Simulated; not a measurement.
# What is wrong with this input? (FeCo₃)

The input below was meant for crystalline FeCo₃, with r2SCAN, plane waves and PAW.

```yaml
crystal:
  lattice:
    - [1.8710125053, 0.0, 0.0]
    - [0.0, 1.8710125053, 0.0]
    - [0.0, 0.0, 1.8710125053]
  atoms:
    - { symbol: Fe, position: [0.0, 0.0, 0.0], spin: 3.21 }
    - { symbol: Co, position: [0.5, 0.5, 0.0], spin: 2.09 }
    - { symbol: Co, position: [0.5, 0.0, 0.5], spin: 2.09 }
    - { symbol: Co, position: [0.0, 0.5, 0.5], spin: 2.09 }
basis:
  ecutwfc: 500
kpoints:
  mp_grid: { grid: [12, 12, 12] }
hamiltonian:
  xc: r2scan
scf:
  occupations: { method: gaussian, width: 0.1 }
  max_iter: 98
output:
  forces: true
  stress: true
  eigenvalues: true
  populations: true
magnetization:
  spin_polarized: true
```

Command:

```bash
dft run input.yaml --threads 1 --pin off --max-ram 2560MiB --backend cpu --events-out ev --progress --plain --runs-dir out
```

The program printed (HF is the Harris–Foulkes energy, dr2 the density residual in eV):

```text
Pseudopotential: Fe, paw, valence charge 16, recommended cutoff 500 eV (meta_gga)
Pseudopotential: Co, paw, valence charge 17, recommended cutoff 500 eV (meta_gga)
Crystal: 4 atoms, lattice volume = 6.550 Å³
Basis set: ecut = 500 eV, 171 PW (Γ), exchange–correlation on 60×60×60 points (64 copies of the dense FFT grid, shifted against one another)
Bands: 46, of which v1, the nominal top of the filled ones, is band 34 counted from 1 (33 counted from 0)
Symmetry: 48 space group operations
Space group: Pm-3m (ITA 221), of the structure as read, at distance tolerance 1.9e-5 Å
k-points: 84 of 1728
PAW frozen core: Fe, regenerated for the run's functional (the file was generated under x = pbe(κ = 0.804, μ = 0.2195), c = pbe(β = 0.0667))
PAW frozen core: Co, regenerated for the run's functional (the file was generated under x = pbe(κ = 0.804, μ = 0.2195), c = pbe(β = 0.0667))
Initial density: superposition of atomic densities
Starting moments: Σ|m| = 9.48 μB on 4 of 4 sites
SCF iter   1: HF=-18224.659176 eV  Δρ=1.81e0 (↑1.04e0 ↓1.81e0) dr2=1.01e2  dr2_τ=2.89e0  dr2_m=3.16e1  M=1.836 μB ∫|m|=1.836 μB
SCF iter   2: HF=-18572.189757 eV  Δρ=1.21e0 (↑6.73e-1 ↓1.21e0) dr2=4.28e1  dr2_τ=7.29e-1  dr2_m=1.49e1  M=1.449 μB ∫|m|=1.449 μB  κ⁻¹=1.0e0(r=1)
SCF iter   3: HF=-19194.403007 eV  Δρ=1.55e-1 (↑1.10e-1 ↓1.55e-1) dr2=9.69e-1  dr2_τ=5.50e-2  dr2_m=1.62e-1  M=0.723 μB ∫|m|=0.723 μB  κ⁻¹=2.9e-2(r=2)
SCF iter   4: HF=-19309.251093 eV  Δρ=1.03e-1 (↑9.85e-2 ↓1.03e-1) dr2=6.40e-1  dr2_τ=4.10e-2  dr2_m=2.75e-3  M=0.563 μB ∫|m|=0.563 μB  κ⁻¹=1.3e-3(r=3)
   ...
SCF iter  18: HF=-19438.332598 eV  Δρ=1.58e-5 (↑1.58e-5 ↓1.57e-5) dr2=3.02e-8  dr2_τ=4.97e-10  dr2_m=1.34e-10  M=0.000 μB ∫|m|=0.000 μB  κ⁻¹=7.8e-7(r=8)
SCF iter  19: HF=-19438.332598 eV  Δρ=5.96e-6 (↑5.96e-6 ↓5.76e-6) dr2=3.23e-9  dr2_τ=6.19e-11  dr2_m=1.81e-11  M=0.000 μB ∫|m|=0.000 μB  κ⁻¹=7.2e-7(r=8)
SCF iter  20: F=-19438.332598 eV  HF=-19438.332598 eV  Δρ=2.90e-6 (↑2.78e-6 ↓2.90e-6) dr2=7.48e-10  dr2_τ=3.41e-11  dr2_m=7.20e-12  M=0.000 μB ∫|m|=0.000 μB
Error: refused after 20 iterations: one_centre_occupation = 2.06e0 (threshold 2.00e0); read on the Co atom at site 2 (counted from 0), in its partial waves of l = 1. The loop had accepted its state. The figure is how many electrons the atom's PAW partial-wave expansion lays in one spin orbital inside its sphere …
```

Problem. Which fault does the input hold?
A. Lattice vectors converted from bohr twice
B. An atom listed twice
C. A charge on a gapped cell under fixed occupations
D. Starting moments without spin polarisation
E. A smearing wider than the gap allows

Solution. A. Every length is 0.529 of its true value, so the cell is crushed to 15 % of its volume. The cure is the vectors in angstrom.

Fix (which also takes the iteration limit of the reference run):

```diff
 crystal:
   lattice:
-    - [1.8710125053, 0.0, 0.0]
-    - [0.0, 1.8710125053, 0.0]
-    - [0.0, 0.0, 1.8710125053]
+    - [3.53570262, 0.0, 0.0]
+    - [0.0, 3.53570262, 0.0]
+    - [0.0, 0.0, 3.53570262]
   atoms:
-    - { symbol: Fe, position: [0.0, 0.0, 0.0], spin: 3.21 }
+    - { symbol: Fe, position: [0.0, 0.0, 0.0], spin: 3.22 }
 scf:
-  max_iter: 98
```

Result of the mended run: a pressure of 0.24 GPa, no gap, site moments (μB) Fe +2.92, Co +1.90 (×3).

Time of the mended run: 2 min on 1 thread of Arm Neoverse V1, on a shared host, peak memory 0.7 GiB.